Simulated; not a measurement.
**ZrO₂ — ⁹¹Zr NMR of the central transition**

Cell: a computed structure from the Materials Project (it need not be an observed phase).

```
CELL_PARAMETERS angstrom
10.37387 0.00000 0.00000
0.00000 3.47491 0.00000
0.00000 0.00000 3.79293
ATOMIC_POSITIONS crystal
Zr 0.88075 0.75000 0.74995
Zr 0.38075 0.75000 0.75005
Zr 0.11925 0.25000 0.25005
Zr 0.61925 0.25000 0.24995
O 0.21563 0.75000 0.40126
O 0.71563 0.75000 0.09874
O 0.47350 0.75000 0.25993
O 0.97350 0.75000 0.24007
O 0.52650 0.25000 0.74007
O 0.02650 0.25000 0.75993
O 0.78437 0.25000 0.59874
O 0.28437 0.25000 0.90126
```

Sites (sets of like atoms) are named by element and the number of their first atom in this list.

Level of theory: DFT, r2SCAN, plane waves and PAW (field gradients read without the response of the frozen cores, which leaves them typically 4 to 6 % off), scalar-relativistic, 500 eV cutoff, Γ-centred 3×7×6 k-points, Fermi–Dirac smearing 0.02 eV.

⁹¹Zr has I = 5/2 and Q = -176.0 mb (Pyykkö 2018); at 35.2 T its Larmor frequency is ν₀ = 139.9 MHz. Only the quadrupole interaction is simulated: positions count from each site's isotropic chemical shift, and shift anisotropy, dipolar and J coupling are left out.

(1) What does the ⁹¹Zr spectrum (static powder) show for each site?

## Answers

(1) 

```csv
site,first shell,C_Q (MHz),η,P_Q (MHz),δ_QIS (ppm),breadth (kHz)
Zr,7 O at 2.08–2.30 Å,-12.8,0.31,13.0,-51.7,46.6
```

δ_QIS = −(ν_Q²/30ν₀²)[I(I+1) − 3/4](1 + η²/3) × 10⁶ ppm with ν_Q = 3|C_Q|/[2I(2I−1)]; it falls as 1/B₀² in ppm, and the breadth as 1/B₀ in kHz.

Without spin–orbit coupling (the program notes it for Zr) the gradients can shift by some per cent, and by up to a factor of two, as the program warns.

Cost: the run behind this (12 atoms in its input) took 26 s of wall time on one thread of AMD EPYC 9R14 (Zen 4), with a peak memory of 0.84 GiB. Command: `dft run input.yaml --threads 1 --pin off --max-ram 3072MiB --backend cpu --events-out ev --progress --plain --runs-dir out`. The host was shared, so the time is rough. The program was a development build.
